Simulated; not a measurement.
**Relaxation of Li₃Sb**

All numbers below come from DFT r2SCAN, scalar-relativistic, plane waves, PAW. Run with 500 eV cutoff, 8×8×8 k-mesh, Gaussian smearing of 0.02 eV, no spin polarisation.

What was changed: biaxial strain in the a-b plane, c and atoms relaxed: +2.0 %.

Command:

```bash
dft run input.yaml --threads 1 --pin off --max-ram 2560MiB --backend cpu --events-out ev --progress --plain --runs-dir out
```

Input:

```yaml
crystal:
  lattice:
    - [0.0, 3.3376718822, 3.3376718822]
    - [3.3376718822, 0.0, 3.3376718822]
    - [3.2678643657, 3.2678643657, 0.0698075165]
  atoms:
    - { symbol: Li, position: [0.5, 0.5, 0.5] }
    - { symbol: Li, position: [0.2497656282, 0.2497656282, 0.2507031154] }
    - { symbol: Li, position: [0.7502343718, 0.7502343718, 0.7492968846] }
    - { symbol: Sb, position: [0.0, 0.0, 0.0] }
basis:
  ecutwfc: 500
kpoints:
  mp_grid: { grid: [8, 8, 8] }
hamiltonian:
  xc: r2scan
scf:
  occupations: { method: gaussian, width: 0.02 }
output:
  forces: true
  stress: true
  eigenvalues: true
relax:
  adjacent_minimum: "off"
  f_tol: 0.008
  max_steps: 40
  cell: { stress_tol: 0.015, fix: [a, b, gamma] }
```

F is the free energy. Steps run on the plane waves of an earlier cell, but the last one, and at times one on the way, on a freshly chosen basis, so a repeated geometry can differ a little in energy. The held parts of the cell keep their stress, so P needn't end at zero.

Steps:

| step | F − F(1) (eV) | largest force component (eV/Å) | V (Å³/atom) | P (GPa) |
| --- | --- | --- | --- | --- |
| 1 | 0.0000 | 0.009 | 18.008 | -0.83 |
| 2 | -0.0020 | 0.025 | 18.337 | -1.39 |
| 3 | -0.0034 | 0.001 | 18.233 | -1.23 |
| 4 | -0.0034 | 0.000 | 18.229 | -1.22 |
| 5 | -0.0035 | 0.000 | 18.229 | -1.22 |

Relaxed structure:

```yaml
crystal:
  lattice:
    - [0.00000, 3.33767, 3.33767]
    - [3.33767, 0.00000, 3.33767]
    - [3.29437, 3.29437, 0.04331]
  atoms:
    - { symbol: Li, position: [0.50000, 0.50000, 0.50000] }
    - { symbol: Li, position: [0.24944, 0.24944, 0.25169] }
    - { symbol: Li, position: [0.75056, 0.75056, 0.74831] }
    - { symbol: Sb, position: [0.00000, 0.00000, 0.00000] }
```

It takes space group R-3m (No. 166, trigonal). Conventional cell: a = 4.720 Å, b = 4.720 Å, c = 11.337 Å, α = 90.00°, β = 90.00°, γ = 120.00°. Li (site symmetry -3m) has 8 Li at 2.84 to 2.88 Å as nearest neighbours. Li (site symmetry 3m) has 4 Sb at 2.83 to 2.89 Å and 4 Li at 2.84 to 2.88 Å as nearest neighbours. Around Sb (site symmetry -3m) lie 8 Li at 2.83 to 2.89 Å.

The run converged. The run took 60 s on 1 thread of Arm Neoverse V1, on a shared host, peak memory 0.6 GiB.